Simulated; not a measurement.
**Squeezing and stretching Sr3MgPtO6**

Reference cell: a refined structure from the COD whose atoms were relaxed with PBE, the cell held.

```yaml
crystal:
  lattice:
    - [4.82160, 2.78375, 3.70373]
    - [-4.82160, 2.78375, 3.70373]
    - [0.00000, -5.56750, 3.70373]
  atoms:
    - { symbol: Sr, position: [0.61561, 0.88439, 0.25000] }
    - { symbol: Sr, position: [0.25000, 0.61561, 0.88439] }
    - { symbol: Sr, position: [0.88439, 0.25000, 0.61561] }
    - { symbol: Sr, position: [0.38439, 0.11561, 0.75000] }
    - { symbol: Sr, position: [0.75000, 0.38439, 0.11561] }
    - { symbol: Sr, position: [0.11561, 0.75000, 0.38439] }
    - { symbol: Mg, position: [0.25000, 0.25000, 0.25000] }
    - { symbol: Mg, position: [0.75000, 0.75000, 0.75000] }
    - { symbol: Pt, position: [0.00000, 0.00000, 0.00000] }
    - { symbol: Pt, position: [0.50000, 0.50000, 0.50000] }
    - { symbol: O, position: [0.28982, 0.96417, 0.09403] }
    - { symbol: O, position: [0.09403, 0.28982, 0.96417] }
    - { symbol: O, position: [0.96417, 0.09403, 0.28982] }
    - { symbol: O, position: [0.40597, 0.53583, 0.21018] }
    - { symbol: O, position: [0.53583, 0.21018, 0.40597] }
    - { symbol: O, position: [0.21018, 0.40597, 0.53583] }
    - { symbol: O, position: [0.71018, 0.03583, 0.90597] }
    - { symbol: O, position: [0.90597, 0.71018, 0.03583] }
    - { symbol: O, position: [0.03583, 0.90597, 0.71018] }
    - { symbol: O, position: [0.59403, 0.46417, 0.78982] }
    - { symbol: O, position: [0.46417, 0.78982, 0.59403] }
    - { symbol: O, position: [0.78982, 0.59403, 0.46417] }
```

Sites (sets of like atoms) are named by element and the number of their first atom in this list.

Method: Kohn–Sham DFT, PBE, plane waves and PAW, scalar-relativistic, 420 eV cutoff, Γ-centred 3×3×3 k-points, Fermi–Dirac smearing 0.02 eV.

The cell is scaled uniformly, and the ions relax again at each size.

| V/V₀ | pressure (GPa) | gap on the k-mesh (eV) |
| --- | --- | --- |
| 0.95 | 9.6 | 2.77 |
| 0.98 | 5.3 | 2.72 |
| 1.00 | 2.8 | 2.68 |
| 1.03 | -0.4 | 2.64 |
| 1.04 | ? | ? |

Q: Estimate the row at V/V₀ = 1.04 and the bulk modulus.

A: pressure (GPa): -1.4; gap on the k-mesh (eV): 2.62. Worked: a parabola in ln(V/V₀) through the other 4 rows gives -1.4 GPa there. It crosses zero pressure at V/V₀ = 1.026, the equilibrium volume of this functional, where the bulk modulus is B = −dP/d ln V = 104 GPa. The shape of the cell is held, so in this non-cubic crystal both values are those of uniform scaling, and B is an upper bound to the hydrostatic one. The gap falls as the cell grows, by 0.016 eV per per cent of volume.

PBE gaps are too small, by a third to a half in many semiconductors; their changes with volume are better.

Time and hardware: 5 timed runs behind this (inputs of 22 atoms) needed 45 to 51 s of wall time each (median 46 s), on one thread of Arm Neoverse V1. Launch command: `dft run input.yaml --threads 1 --pin off --max-ram 3072MiB --backend cpu --events-out ev --progress --plain --runs-dir out`. The hosts were shared, so the times are rough. The program was a development build.
